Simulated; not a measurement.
Magnetic order of MnS$_{2}$ at several levels

```
CELL_PARAMETERS angstrom
6.09700 0.00000 0.00000
0.00000 6.09700 0.00000
0.00000 0.00000 6.09700
ATOMIC_POSITIONS crystal
Mn 0.00000 0.00000 0.00000
Mn 0.50000 0.00000 0.50000
Mn 0.50000 0.50000 0.00000
Mn 0.00000 0.50000 0.50000
S 0.40120 0.40120 0.40120
S 0.09880 0.59880 0.90120
S 0.90120 0.09880 0.59880
S 0.59880 0.90120 0.09880
S 0.59880 0.59880 0.59880
S 0.90120 0.40120 0.09880
S 0.09880 0.90120 0.40120
S 0.40120 0.09880 0.90120
```

The same starts (parallel, antiparallel patterns that fit this cell, and no moments) were run with plane-wave PAW DFT (atoms fixed, collinear spin, no spin-orbit coupling; 5×5×5 Γ-centred mesh, fermi-dirac occupations of width 0.050 eV) at these levels: PBE, 420 eV; PBE with U_eff = 4.0 eV on Mn d (all-electron-ortho-atomic projectors), 420 eV.

**Question.** Which order does each level favour, and how strongly?

**Answer.** The runs give, at zero smearing:

| level | lowest state | mean moment on Mn (μB) | parallel less best compensated antiparallel (meV per Mn) | gain over no moments (meV per Mn) |
| --- | --- | --- | --- | --- |
| PBE | antiparallel, compensated | 4.12 | +179 | 1537 |
| PBE + U | antiparallel, compensated | 4.41 | +56 | 3731 |

Site moments are taken in small spheres that don't touch (radius about 0.4 of the atom's shortest bond), so those of the magnetic atoms read low. Both levels favour antiparallel moments: the difference runs from +56 to +179 meV per Mn. The moment grows from 4.12 μB under PBE to 4.41 μB under PBE + U.

The cell is that of a Crystallography Open Database entry, unchanged.

Caveats: only orders that fit this cell were tried, so the true order may need a larger cell or canted moments; atoms and cell are held at the entry's values; differences under about 5 meV per magnetic atom weren't tested against a denser mesh or another U, and are taken as unresolved; the U is a value in common use, not computed for this crystal; the state without moments isn't the paramagnet, so the last column is no ordering energy, and a U inflates it; the nearest magnetic atoms form triangles, which frustrates antiparallel coupling, so the true order may be non-collinear or need another cell.
